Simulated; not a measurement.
# What a change of settings does to a run on CaCd

The cell is the one relaxed in the Materials Project (mp-1073), not relaxed further here; entries there can be hypothetical.

First run: DFT, PBEsol, all-electron LAPW, scalar-relativistic.

Command: `dft run input.yaml --threads 1 --pin off --max-ram 2048MiB --backend cpu --events-out ev --progress --plain --runs-dir out` The run took 29 s on 1 thread of Arm Neoverse V2, with other jobs on the host, peak memory 0.55 GiB.

```yaml
crystal:
  lattice:
    - [3.80926031, 0.0, 0.0]
    - [0.0, 3.80926031, 0.0]
    - [0.0, 0.0, 3.80926031]
  atoms:
    - { symbol: Ca, position: [0.0, 0.0, 0.0] }
    - { symbol: Cd, position: [0.5, 0.5, 0.5] }
kpoints:
  mp_grid: { grid: [10, 10, 10] }
scf:
  occupations: { method: fermi_dirac, width: 0.05 }
hamiltonian:
  xc: pbesol
  pseudopotentials:
    kind: all_electron
    lapw: { basis_error: 0.0005, muffin_tin_radii: { Ca: 1.188, Cd: 1.188 } }
output:
  forces: true
  stress: true
  eigenvalues: true
```

Result: converged; pressure -1.04 GPa; no gap on the k mesh; 9 SCF iterations.

A second run of a changed input logged this at its end:

```
  max |Σ_I F_I| component: 1.93e-24 eV/Å
--- Stress (GPa, compression-positive) ---
       -9.019419       0.000000       0.000000
        0.000000      -9.019419       0.000000
        0.000000       0.000000      -9.019419
  P = ⅓ Tr σ = -9.0194 GPa (-90.194 kbar)
--- Band table (eV) ---
  k-point 0: bands = ["-394.6532", "-381.6476", "-381.6476", "-381.6441", "-381.6441", "-381.6441", "-315.4125", "-315.4125", "-315.4125", "-94.0809", "-55.1763", "-55.1763", "-55.1763", "-28.2776", "-9.4839", "-9.4839", "-9.4839", "-0.2019", "-0.2019", "0.0258", "0.0258", "0.0258", "3.3528", "12.5196", "12.5196", "14.0366", "14.0366", "14.0366", "16.3142"]
```

Question: What was wrong with the input?

Answer: One k-point for a small cell, by this change (others could give a like log):
```diff
@@ -8,7 +8,8 @@
     - { symbol: Cd, position: [0.5, 0.5, 0.5] }
 kpoints:
-  mp_grid: { grid: [10, 10, 10] }
+  mp_grid: { grid: [1, 1, 1] }
 scf:
   occupations: { method: fermi_dirac, width: 0.05 }
+  max_iter: 50
 hamiltonian:
   xc: pbesol
```
